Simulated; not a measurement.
## Equilibrium volume of LaSe by functional

Space group Fm-3m (No. 225). a = 6.103 Å, b = 6.103 Å, c = 6.103 Å, α = 90.00°, β = 90.00°, γ = 90.00°
```csv
atom,site,symmetry,x,y,z
La,4a,m-3m,0.0000,0.0000,0.0000
Se,4b,m-3m,0.5000,0.0000,0.0000
```

The runs use the primitive cell with vectors (0.000, 3.051, 3.051), (3.051, 0.000, 3.051), (3.051, 3.051, 0.000) Å, to which the k mesh refers.

The structure is cubic, space group Fm-3m (No. 225). Conventional cell: a = 6.103 Å, b = 6.103 Å, c = 6.103 Å, α = 90.00°, β = 90.00°, γ = 90.00°. La (site symmetry m-3m) has 6 Se at 3.05 Å as nearest neighbours. Around Se (site symmetry m-3m) lie 6 La at 3.05 Å.

Structure from Materials Project entry mp-1161 (possibly hypothetical), not relaxed further.

Spin–orbit coupling is left out, though it moves levels of the heavy atoms by tenths of an eV or more.

All-electron LAPW, scalar-relativistic.

Numerical set-up: a Γ-centred 12×12×12 k mesh, Fermi–Dirac smearing of 0.08 eV, basis error target 0.5 meV/atom, no spin polarisation.

With r²SCAN, a Birch–Murnaghan fit over five volumes gives V0 = 28.49 Å³/atom, B0 = 72.3 GPa and B0′ = 4.50. At the listed cell (28.41 Å³/atom) the functionals give these pressures:

```
functional  P (GPa)
    r²SCAN     0.19
       LDA    -4.43
    PBEsol    -2.85
       PBE     0.17
```

(1) Taking the stiffness at this cell, B = B0 + B0′P = 73.2 GPa, to hold for all functionals, estimate each one's zero-pressure volume for this shape.

(2) A second LDA run at V/V(cell) = 0.96 gives -1.67 GPa. Use both LDA points to improve its estimate.

Answers

(1) Murnaghan's form from the cell, V0 = V (1 − B0′P/B)^(−1/B0′), gives LDA 26.93, PBEsol 27.41, PBE 28.48 Å³/atom, against 28.49 for r²SCAN; in length, LDA -1.9 %, PBEsol -1.3 %, PBE 0.0 % from r²SCAN. Each functional's own stiffness differs, by 20 to 30 % at times, and the shifts of volume are uncertain by as much.

(2) The mean modulus over that step is −ΔP/Δln V = 68 GPa. A Murnaghan curve with the same B0′ through both points has B0 = 81 GPa and V0 = 26.70 Å³/atom, which replaces the first estimate of 26.93.

Run times: 9 timed runs behind this (inputs of 2 atoms) needed 19 to 37 s of wall time each (median 27 s), on one thread (processor not recorded). The program was a development build.
